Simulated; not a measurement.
Structure: a 12-atom cell of CaF₂ (Pnma) from a materials database, at its r2SCAN minimum. The symmetry is Pnma (No. 62, orthorhombic); a = 5.927 Å, b = 3.563 Å, c = 6.972 Å in the conventional setting, 12.27 Å³ an atom. Around Ca lie 9 F at 2.29–2.73 Å; around F lie 5 Ca at 2.36–2.73 Å; around F lie 4 Ca at 2.29–2.34 Å.

The questions ask for values computed with a PAW code on this geometry. Calculated for a static, non-magnetic cell.

Given (4×8×4 mesh): With r2SCAN the gap is 8.73 eV and direct, at Γ.

Q: How does the gap change from r2SCAN to PBE (4×8×4)?

A: With PBE the gap is 7.84 eV and direct, at Γ. The gap differs by -0.89 eV from r2SCAN's.

Q: What does HSE06 give for the gap (4×4×2 mesh)?

A: The HSE06 gap is direct at Γ: 10.02 eV. The gap differs by +1.29 eV from r2SCAN's.

Q: How strongly does the crystal screen a field with clamped ions (r2SCAN)?

A: The clamped-ion dielectric constant comes out as 2.32, 2.33 and 2.34 along x, y and z. Born charges, averaged over directions: Ca +2.38, F -1.19 e. The program notes that the ground state's band table doesn't vouch for all the bands that the response reads.

Q: Relaxed again with PBEsol, is the cell stable at the zone centre, and where do its optical modes lie?

A: The zone-centre optical frequencies run from 85 to 417 cm⁻¹, none imaginary (the rest of the zone wasn't tested). With the long-range field the highest mode reaches 496 cm⁻¹.

The meshes of the hybrids are coarse, so their gaps aren't converged to the digits shown.

Run times: 8 timed runs behind this took 5.2 to 37 s of wall time each (median 26 s), on one NVIDIA H100 GPU, with 2 threads of AMD EPYC 7R13 (Zen 3). Among them: r2SCAN single point (12 atoms), 5.2 s; PBE band structure (12 atoms), 5.8 s; PBEsol relaxation (12 atoms), 13 s; r2SCAN relaxation (12 atoms), 30 s; PBEsol phonon run, 30 s; HSE06 single point (12 atoms), 31 s. Each time covers all that its run computed. The hosts were shared with other jobs. The program was a development build.
